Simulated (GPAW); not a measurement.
Runs of GPAW 26.7.0 on PbS (Galena). Symmetry: Fm-3m, No. 225, cubic system. Conventional cell: a = 5.931 Å, b = 5.931 Å, c = 5.931 Å, α = 90.00°, β = 90.00°, γ = 90.00°. Pb (site symmetry m-3m) is surrounded by 6 S at 2.97 Å. Around S (site symmetry m-3m) lie 6 Pb at 2.97 Å. 

| task | level | cell | smearing | band path | band points | optimizer | fmax | max steps | gap on the mesh (eV) | pressure (GPa) |
| --- | --- | --- | --- | --- | --- | --- | --- | --- | --- | --- |
| single point | PBE | as given | gaussian 0.024 eV | - | - | - | - | - | 0.31 | 2.0 |
| band structure | r2SCAN | as given | fermi-dirac 0.05 eV | GXWKGLUWLK,UX | 100 | - | - | - | 0.56 | 1.1 |
| relaxation of cell and atoms | PBE+D3(BJ) | relaxed | fermi-dirac 0.05 eV | - | - | FIRE | 0.01 eV/Å | 40 | (a) | 0.0 |
| single point | PBE | as given | gaussian 0.02 eV | - | - | - | - | - | 0.31 | 2.0 |
| relaxation of cell and atoms | PBE+D4 | relaxed | fermi-dirac 0.05 eV | - | - | FIRE | 0.02 eV/Å | 100 | 0.31 | -0.1 |

Alike in all rows: potentials or basis GPAW PAW data sets (gpaw-data 1.2.1), pw; no spin polarisation; k mesh 8 × 8 × 8; cutoff (eV) 600.

Q: Estimate the missing entries.

A: (a) 0.30.

Caveats: spin-orbit coupling is left out, which as a rule narrows the gap of such compounds by several tenths of an eV; the real-space grid changes only in steps as the cell moves (some runs); the PAW data sets were made with another functional, which shifts forces and pressure a little (some runs); the relaxation stopped at its first step, so nothing moved (some runs).

A k mesh can miss the band edges, and the runs leave out spin-orbit coupling on Pb.

Wall time of the runs with 2 atoms in the input: PBE single point (2 runs), 29 to 30 s each; PBE+D4 cell relaxation, 31 s; PBE+D3(BJ) cell relaxation, 95 s; r2SCAN band structure, 6.6 min. They ran on one thread of Arm Neoverse N1. This isn't a like-for-like benchmark. The hosts were shared with other jobs.
